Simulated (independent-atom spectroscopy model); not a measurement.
## Cs₂GeF₆: photoelectron survey

Material: Cs₂GeF₆, density 4.136 g/cm³ (from a cell in the Crystallography Open Database). Peak areas are calculated for a homogeneous solid (computed cross sections, dipole angular factors, TPP-2M paths, tabulated binding energies of the elements, no chemical shifts). The TPP-2M gap parameter is set to 0, which shortens the paths if the solid is an insulator. At this photon energy non-dipole terms are ignored and TPP-2M is extrapolated. Listed are full shells bound by more than 14 eV, with kinetic energy above 150 eV and area above 1 % of the strongest (a doublet is listed only if both partners pass the cuts on binding and kinetic energy, and then whole if its stronger partner passes 1 %); Auger lines and the 2s levels of N, O and F are left out, and shallow levels are bands in real solids.

Conditions: photon energy 5414.7 eV, 45° between source and analyser.

| binding energy (eV) | assignment | relative intensity |
| --- | --- | --- |
| 22.7 | Cs 5s | 2.2 |
| 77.5 | Cs 4d5/2 | 10.7 |
| 79.8 | Cs 4d3/2 | 7.7 |
| 120.8 | Ge 3p3/2 | 5.6 |
| 124.9 | Ge 3p1/2 | 3.0 |
| 161.3 | Cs 4p3/2 | 22.9 |
| 172.4 | Cs 4p1/2 | 12.9 |
| 180.1 | Ge 3s | 5.9 |
| 232.3 | Cs 4s | 13.0 |
| 685.4 | F 1s | 39.7 |
| 726.6 | Cs 3d5/2 | 57.4 |
| 740.5 | Cs 3d3/2 | 40.9 |
| 1003.0 | Cs 3p3/2 | 100.0 |
| 1071.0 | Cs 3p1/2 | 55.3 |
| 1211.0 | Cs 3s | 47.2 |
| 1217.0 | Ge 2p3/2 | 36.2 |
| 1248.1 | Ge 2p1/2 | 19.5 |
| 1414.6 | Ge 2s | 30.6 |

Task: How do the shares of the listed intensity compare with the atomic fractions?

Result: Cs: 72.5 % of the intensity, 22.2 % of the atoms; Ge: 19.7 % of the intensity, 11.1 % of the atoms; F: 7.8 % of the intensity, 66.7 % of the atoms. Subshell cross sections and mean free paths differ from peak to peak.
